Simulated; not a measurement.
# TiPt: how the settings move a relaxation

Question: which choices in the input matter for TiPt?

Method: reference: DFT, PBE, PAW with the program's default frozen-core files, scalar-relativistic.

## (1) Starting point

The structure is orthorhombic, space group Pmma (No. 51). The conventional cell has a = 4.600 Å, b = 2.768 Å, c = 4.850 Å, α = 90.00°, β = 90.00°, γ = 90.00°. Ti (site symmetry mm2) has 8 Pt at 2.74 to 2.84 Å and 4 Ti at 2.77 to 3.00 Å as nearest neighbours. Pt (site symmetry mm2) is surrounded by 8 Ti at 2.74 to 2.84 Å and 4 Pt at 2.77 to 2.93 Å.

Coordinates:

```
CELL_PARAMETERS angstrom
4.60029 0.00000 0.00000
0.00000 2.76817 0.00000
0.00000 0.00000 4.85031
ATOMIC_POSITIONS crystal
Ti 0.25000 0.50000 0.69878
Ti 0.75000 0.50000 0.30122
Pt 0.25000 0.00000 0.18781
Pt 0.75000 0.00000 0.81219
```

## (2) The reference run

Contents of input.yaml:

```yaml
crystal:
  lattice:
    - [4.60029319, 0.0, 0.0]
    - [0.0, 2.76817254, 0.0]
    - [0.0, 0.0, 4.85030699]
  atoms:
    - { symbol: Ti, position: [0.25, 0.5, 0.69877908] }
    - { symbol: Ti, position: [0.75, 0.5, 0.30122092] }
    - { symbol: Pt, position: [0.25, 0.0, 0.18780749] }
    - { symbol: Pt, position: [0.75, 0.0, 0.81219251] }
kpoints:
  mp_grid: { grid: [8, 13, 8] }
scf:
  occupations: { method: fermi_dirac, width: 0.05 }
hamiltonian:
  xc: pbe
  pseudopotentials: { kind: paw }
output:
  forces: true
  stress: true
relax:
  f_tol: 0.005
  max_steps: 50
  cell: {}
```

Launch:

```console
> dft run input.yaml --threads 1 --pin off --max-ram 3072MiB --backend cpu --events-out ev --progress --plain --runs-dir out
```

## (3) Variant: xc_grid 4

input.yaml: that of step 2 with these lines changed.

```diff
@@ -24 +24,3 @@
   cell: {}
+basis:
+  xc_grid: 4
```

**Question.** What will these runs give? Wanted: for each run, ending; energy change; pressure; gap; force.

**Answer**, as computed:

```csv
run,ending,energy change,pressure (GPa),gap (eV),force (eV/Å),cycles,time
reference,converged,0,0.0,0.00,0.00,42,52 s
1: xc_grid 4,converged,0.0 meV/atom,0.0,0.00,0.00,42,54 s
```

What this shows: Changing the numerical grids leaves the energy as it was (0.0 meV/atom).

Time and hardware: of two timed runs behind this (inputs of 4 atoms), the shorter took 52 s of wall time and the longer 54 s, on one thread of Intel Xeon 6975P-C (Granite Rapids). The hosts were shared, so the times are rough. The program was a development build.
